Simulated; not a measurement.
W3N4 (Pm-3m), one atom moved along a line

These are results of DFT PBE, scalar-relativistic, plane waves, PAW, not measurements. Cutoff 420 eV, Γ-centred 10×10×10 k-points, Gaussian smearing of 0.15 eV. Spin–orbit coupling is left out, which can shift energies with elements as heavy as these. No spin polarisation. Energies are free energies at this smearing, counted from the undisturbed cell; pressure is positive in compression.

The undisturbed cell (relaxed at this level; with this scan's settings it stands at -0.2 GPa; it needn't be the usual structure):

```xyz
7
Lattice="4.2161 0.0000 0.0000 0.0000 4.2161 0.0000 0.0000 0.0000 4.2161" Properties=species:S:1:pos:R:3 pbc="T T T"
W     2.1081    2.1081    0.0000
W     0.0000    2.1081    2.1081
W     2.1081    0.0000    2.1081
N     2.1081    2.1081    2.1081
N     2.1081    0.0000    0.0000
N     0.0000    2.1081    0.0000
N     0.0000    0.0000    2.1081
```

Atom 4 (N) is moved by x along the Cartesian unit vector (0.000, 0.000, 1.000); the cell and all other atoms stay fixed. The cell is metallic on the mesh throughout.

| x (Å) | ΔE (meV/cell) | force along x on the moved atoms (eV/Å) |
| --- | --- | --- |
| -0.1000 | 18.9 | 0.45 |
| -0.0600 | 6.0 | 0.21 |
| -0.0200 | 0.6 | 0.06 |
| 0.0000 | 0.0 | 0.00 |
| 0.0300 | 1.4 | -0.10 |
| 0.0400 | 2.6 | -0.13 |
| 0.0500 | 4.1 | -0.17 |
| 0.0700 | 8.4 | -0.26 |
| 0.0800 | 11.3 | -0.32 |
| 0.0900 | 14.8 | -0.38 |

By symmetry 0.1000 repeats -0.1000, -0.0800 repeats 0.0800, 0.0600 repeats -0.0600, -0.0400 repeats 0.0400, 0.0200 repeats -0.0200 in energy, with the opposite slope along the path.

Cost: 10 of the runs behind this (PBE single point; inputs of 7 atoms) needed 6.6 to 9.8 s of wall time each (median 7.4 s), on 2 threads of Intel Xeon 6975P-C (Granite Rapids) or Intel Xeon at 2.5 GHz (Skylake/Cascade Lake). Launch command: `dft run input.yaml --threads 2 --pin off --max-ram 5120MiB --backend cpu --events-out ev --progress --plain --runs-dir out`. The hosts were shared, so the times are rough. The program was a development build.
